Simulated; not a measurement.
Crystal: LaCo2P2.

```
CELL_PARAMETERS angstrom
-1.90019 1.90019 5.50705
1.90019 -1.90019 5.50705
1.90019 1.90019 -5.50705
ATOMIC_POSITIONS crystal
La 0.00000 0.00000 0.00000
Co 0.25000 0.75000 0.50000
Co 0.75000 0.25000 0.50000
P 0.64965 0.64965 0.00000
P 0.35035 0.35035 0.00000
```

The cell is a database's computed one.

Base run:

| Item | Value |
| --- | --- |
| Program | unnamed code |
| Functional | r2SCAN |
| Potentials or basis | built-in PAW |
| Cutoff | 500 eV (not typed: the program's choice for these potentials) |
| k mesh | 10 × 10 × 10 |
| Occupations | fermi-dirac, width 0.05 eV |
| Spin | collinear spin, ferromagnetic start |
| Starting moments | [0.0, 2.0, 2.0, 0.0, 0.0] μB |

Its results: band gap on the k mesh none (metal or under the smearing width); pressure 0.3 GPa; net moment 1.29 μB per cell; site moments La -0.00; Co +0.68; P +0.01 μB; largest force 0.019 eV/Å.

Question: The run is repeated on the same cell with these changes: hubbard terms from none to Co d U = 1 eV, La f U = 1 eV; hubbard projectors from none to ortho-atomic (the default). What comes out?

Answer: Band gap on the k mesh none (metal or under the smearing width); pressure 0.7 GPa; net moment 1.42 μB per cell; site moments La -0.00; Co +0.76; P +0.01 μB; largest force 0.079 eV/Å.

Caveats: the magnetic or orbital state may not be the lowest; the PAW data sets come from PBE, with cores solved anew for the run's functional, which leaves a small shift of forces and pressure; the U is typed as a test and isn't derived for this compound (some runs).

Of two timed runs behind this (inputs of 5 atoms), the shorter took 3.1 min of wall time and the longer 21 min, on 2 threads of Arm Neoverse V1. Launch command: `dft run input.yaml --threads 2 --pin off --max-ram 5632MiB --backend cpu --events-out ev --progress --plain --runs-dir out`. The hosts were shared, and the program was a development build.
